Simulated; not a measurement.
TiPbO3, 5 atoms in the cell. The structure is tetragonal, space group P4mm (No. 99). The conventional cell has a = 3.880 Å, b = 3.880 Å, c = 4.286 Å, α = 90.00°, β = 90.00°, γ = 90.00°. Pb (site symmetry 4mm) has 8 O at 2.51 to 2.80 Å as nearest neighbours. Ti (site symmetry 4mm) has 5 O at 1.77 to 1.98 Å as nearest neighbours. Around O (site symmetry 4mm) lie 1 Ti at 1.77 Å. O (site symmetry 2mm) has 2 Ti at 1.98 Å as nearest neighbours. The cell is a database's computed one.

- Program: an electronic-structure code
- Task: band structure
- Functional: revPBE0
- Potentials or basis: built-in PAW
- Cutoff: 420 eV (not typed: the program's choice for these potentials)
- k mesh: 4 × 4 × 4
- Occupations: cold, width 0.025 eV
- Spin: no spin polarisation
- Path: [["G", "X", "M", "G", "Z", "R", "A", "Z"], ["X", "R"], ["M", "A"]]
- Points for each segment of the path: 4

Potentials or basis: built-in PAW.

The run is started by

```console
$ dft run input.yaml --threads 2 --pin off --max-ram 5120MiB --backend cpu --events-out ev --progress --plain --runs-dir out
```

Hardware: 2 threads of Arm Neoverse V2, with other jobs on the host.

How long does it take, and how much memory?

Wall time 3.6 min on 2 threads of Arm Neoverse V2, on a shared host, peak memory 1.3 GiB. Counts: scf iterations 19, plane waves 1271, k points 18, bands 34.
